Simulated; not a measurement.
Runs of the program on BaO. The structure is cubic, space group Fm-3m (No. 225). Conventional cell: a = 5.500 Å, b = 5.500 Å, c = 5.500 Å, α = 90.00°, β = 90.00°, γ = 90.00°. Around Ba (site symmetry m-3m) lie 6 O at 2.75 Å. O (site symmetry m-3m) is surrounded by 6 Ba at 2.75 Å.

```tsv
task	level	cell	k mesh	smearing	points for each segment of the path	atoms under strain	gap on the mesh (eV)	pressure (GPa)	relaxed volume (Å³/atom)
relaxation of cell and atoms	revPBE+D3(BJ)	relaxed	8 × 8 × 8	fermi-dirac 0.05 eV	-	-	2.13	0.0	21.26
phonons	LDA	as given	6 × 6 × 6	fixed	-	-	1.83	-	-
relaxation of cell and atoms	BLYP+D3(BJ)	relaxed	8 × 8 × 8	fermi-dirac 0.05 eV	-	-	2.18	0.0	21.27
relaxation of cell and atoms	RPBE+D4	relaxed	8 × 8 × 8	fermi-dirac 0.05 eV	-	-	(c)	0.0	21.64
relaxation of cell and atoms	BLYP+D4	relaxed	8 × 8 × 8	fermi-dirac 0.05 eV	-	-	2.24	0.0	21.71
relaxation of cell and atoms	revPBE	relaxed	8 × 8 × 8	fermi-dirac 0.05 eV	-	-	(b)	0.0	22.21
band structure	revPBE	as given	8 × 8 × 8	fermi-dirac 0.05 eV	14	-	2.06	(a)	-
relaxation of cell and atoms	revPBE+D4	relaxed	8 × 8 × 8	fermi-dirac 0.05 eV	-	-	2.17	0.0	21.51
relaxation of cell and atoms	RPBE	relaxed	8 × 8 × 8	fermi-dirac 0.05 eV	-	-	2.32	0.0	22.42
relaxation of cell and atoms	BLYP	relaxed	8 × 8 × 8	fermi-dirac 0.05 eV	-	-	2.34	0.0	22.53
elastic constants	LDA	as given	6 × 6 × 6	fixed	-	relaxed	1.83	-2.9	-
band structure	BLYP	as given	8 × 8 × 8	fermi-dirac 0.05 eV	14	-	2.11	6.2	-
```

Alike in all rows: potentials or basis built-in PAW; no spin polarisation; cutoff (eV) 420.

Question: Estimate the missing entries.

Answer: (a) 4.9; (b) 2.26; (c) 2.22.

Caveats: spin-orbit coupling is left out, which moves the levels of the heavy elements; the PAW data sets come from PBE, with cores solved anew for the run's functional, which leaves a small shift of forces and pressure; the plane-wave basis is chosen anew once the cell has moved, so the energies of steps on either side of that aren't comparable (some runs).

A k mesh can miss the band edges, and the runs leave out spin-orbit coupling on Ba.

Runs at the PBE level aren't shown here.

Time and hardware: 12 timed runs behind this needed 0.62 to 9.8 s of wall time each (median 4.2 s), on 2 threads of AMD EPYC 9R45 (Zen 5) or Intel Xeon Platinum 8259CL (Skylake/Cascade Lake). Of these: BLYP band structure (2 atoms), 0.62 s; revPBE cell relaxation (2 atoms), 1.9 s; BLYP cell relaxation (2 atoms), 2 s; BLYP+D3(BJ) cell relaxation (2 atoms), 5.4 s; BLYP+D4 cell relaxation (2 atoms), 5.7 s; LDA phonon run, 9.8 s. Launch command: `dft run input.yaml --threads 2 --pin off --max-ram 5632MiB --backend cpu --events-out ev --progress --plain --runs-dir out`. This isn't a like-for-like benchmark. The hosts were shared, so the times are rough. The program was a development build.
